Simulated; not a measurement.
# Na2Te: further runs on the relaxed cell

An exercise on one series of results from a longer session: the logs are not shown, and one member is left open.

The COD entry's cell or inner coordinates are ideal or old and differ from later refinements, so a difference from it is no clean test against experiment.

Method: DFT PBE, scalar-relativistic, plane waves, PAW.

1 further run of the same task is left out (set aside as unsound or not needed).

### The system as given

The structure is cubic, space group Fm-3m (No. 225). Conventional cell: a = 7.332 Å, b = 7.332 Å, c = 7.332 Å, α = 90.00°, β = 90.00°, γ = 90.00°. Na (site symmetry -43m) has 4 Te at 3.17 Å as nearest neighbours. Te (site symmetry m-3m) is surrounded by 8 Na at 3.17 Å.

As a file:

```cif
data_structure
_symmetry_space_group_name_H-M 'Fm-3m'
_symmetry_Int_Tables_number 225
_cell_length_a 7.3317
_cell_length_b 7.3317
_cell_length_c 7.3317
_cell_angle_alpha 90.000
_cell_angle_beta 90.000
_cell_angle_gamma 90.000
_cell_volume 394.11
loop_
_atom_site_label
_atom_site_type_symbol
_atom_site_symmetry_multiplicity
_atom_site_Wyckoff_symbol
_atom_site_fract_x
_atom_site_fract_y
_atom_site_fract_z
_atom_site_occupancy
Na1 Na 8 c 0.25000 0.75000 0.75000 1
Te1 Te 4 a 0.00000 0.00000 0.00000 1
```

It is the result of an earlier relaxation at this level (volume 32.84 Å³/atom; gap on the mesh: 2.03 eV).

Set-up of the first run:

The input, input.yaml:

```yaml
crystal:
  lattice:
    - [0.0, 3.6658501393, 3.6658501393]
    - [3.6658501393, 0.0, 3.6658501393]
    - [3.6658501393, 3.6658501393, 0.0]
  atoms:
    - { symbol: Na, position: [0.25, 0.25, 0.25] }
    - { symbol: Na, position: [0.75, 0.75, 0.75] }
    - { symbol: Te, position: [0.0, 0.0, 0.0] }
basis:
  ecutwfc: 420
kpoints:
  mp_grid: { grid: [6, 6, 6] }
  band_path:
    path:
      - [[0.0, 0.0, 0.0], [0.5, 0.0, 0.5], [0.625, 0.25, 0.625]]
      - [[0.375, 0.375, 0.75], [0.0, 0.0, 0.0], [0.5, 0.5, 0.5], [0.5, 0.25, 0.75], [0.5, 0.0, 0.5]]
    npoints: 14
hamiltonian:
  xc: pbe
scf:
  occupations: { method: gaussian, width: 0.02 }
  n_extra_bands: 7
output:
  forces: true
  stress: true
  eigenvalues: true
  populations: true
  dos: { projected: true, de: 0.02, nscf_kmesh: { grid: [9, 9, 9] } }
  bader: true
  write_density: true
  write_potential: true
  elf: true
  volumetric_format: npy
```

On the command line:

```console
> dft run input.yaml --threads 1 --pin off --max-ram 2560MiB --backend cpu --events-out ev --progress --plain --runs-dir out
```

Steps of the session up to this table: Bands, states and charges; Band edges anywhere in the zone; Eigenvalues a small step from each edge; The cell as listed, for comparison; Volume × 0.97; The cell scaled to 1.03 of its volume; The cell scaled to 0.94 of its volume; Point at V/V0 = 1.06; The cell scaled to 0.91 of its volume; Point at V/V0 = 1.10; Volume × 0.88.

One of the session's tables, all rows but one given; the rest of the session is left out.

It belongs to the step «Equation of state». 

| volume (Å³/atom) | energy above the lowest point (meV/atom) | pressure (GPa) | gap on the mesh (eV) |
| --- | --- | --- | --- |
| 28.901 | 35.4 | 3.22 | 2.39 |
| 29.886 | 18.8 | 2.21 | 2.29 |
| 30.872 | 7.9 | 1.35 | 2.20 |
| 31.857 | ? | ? | ? |
| 32.842 | 0.0 | 0.00 | 2.03 |
| 33.828 | 1.7 | -0.53 | 1.96 |
| 34.813 | 6.4 | -0.98 | 1.88 |
| 36.126 | 16.6 | -1.49 | 1.80 |

Q: Estimate the row for volume (Å³/atom) = 31.857 from the others.

Worked estimate for «energy above the lowest point (meV/atom)». A straight line through the neighbours (30.872, 7.9) and (32.842, 0.0) gives 7.9 + (0.0 − 7.9) × (31.857 − 30.872) / (32.842 − 30.872) = 4.0; a parabola fitted to 4 rows on both sides gives 1.9.

The run gave: energy above the lowest point (meV/atom): 1.9; pressure (GPa): 0.62; gap on the mesh (eV): 2.11. In «energy above the lowest point (meV/atom)» the line misses by +2.1 and the parabola by 0.0.

Run times: 13 of the runs behind this (inputs of 3 atoms) took 1.7 to 28 s of wall time each (median 2.2 s), on one thread of Intel Xeon Platinum 8259CL (Skylake/Cascade Lake). Among them: PBE single point (9 runs), 1.7 to 28 s each; PBE cell relaxation, 7.9 s. Each time covers all that its run computed. The hosts were shared, so the times are rough. The program was a development build.
